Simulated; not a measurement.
The system is NbRu3.

```
Ru Nb
1.0
     3.88511    0.00000    0.00000
     0.00000    3.88511    0.00000
     0.00000    0.00000    3.88511
Ru Nb
3 1
Cartesian
  1.9426 0.0000 1.9426
  1.9426 1.9426 0.0000
  0.0000 1.9426 1.9426
  0.0000 0.0000 0.0000
```

The cell comes from a database or a generator and needn't be the stable form of this composition.

```yaml
Program: an electronic-structure code
Task: relaxation of cell and atoms
Functional: r2SCAN
Potentials_or_basis: built-in PAW
Cutoff: "500 eV (not typed: the program's choice for these potentials)"
k_mesh: 5 × 5 × 5
Occupations: fermi-dirac, width 0.05 eV
Spin: no spin polarisation
Hubbard_terms: Nb d U = 8 eV, Ru d U = 8 eV
```

At the start: volume 14.66 Å³/atom.

Task: Where does the relaxation end?

Result: It ends after 6 steps and the volume is 15.74 Å³/atom (+7.4 %); space group Pm-3m (No. 221, to 0.05 Å).

Step by step:
```csv
step,energy change (eV),largest force (eV/Å),volume (Å³)
1,0.0000,0.0000,58.64
2,-0.0960,0.0000,65.94
3,-0.1572,0.0000,63.37
4,-0.1586,0.0000,62.93
5,-0.1586,0.0000,62.97
6,-0.1621,0.0000,62.97
```

Final structure:
```yaml
crystal:
  lattice:
    - [3.97852, 0.00000, 0.00000]
    - [0.00000, 3.97852, 0.00000]
    - [0.00000, 0.00000, 3.97852]
  atoms:
    - { symbol: Ru, position: [0.50000, 0.00000, 0.50000] }
    - { symbol: Ru, position: [0.50000, 0.50000, 0.00000] }
    - { symbol: Ru, position: [0.00000, 0.50000, 0.50000] }
    - { symbol: Nb, position: [0.00000, 0.00000, 0.00000] }
```

Caveat: the plane-wave basis is chosen anew once the cell has moved, so the energies of steps on either side of that aren't comparable; U without spin polarisation on a metal has little footing; the PAW data sets come from PBE, with cores solved anew for the run's functional, which leaves a small shift of forces and pressure; the U is typed as a test and isn't derived for this compound.

Cost: the r2SCAN+U cell relaxation behind this (4 atoms in its input) needed 15 s of wall time on 2 threads of Arm Neoverse V1, with a peak memory of 0.47 GiB. Launch command: `dft run input.yaml --threads 2 --pin off --max-ram 5632MiB --backend cpu --events-out ev --progress --plain --runs-dir out`. The host was shared with other jobs. The program was a development build.
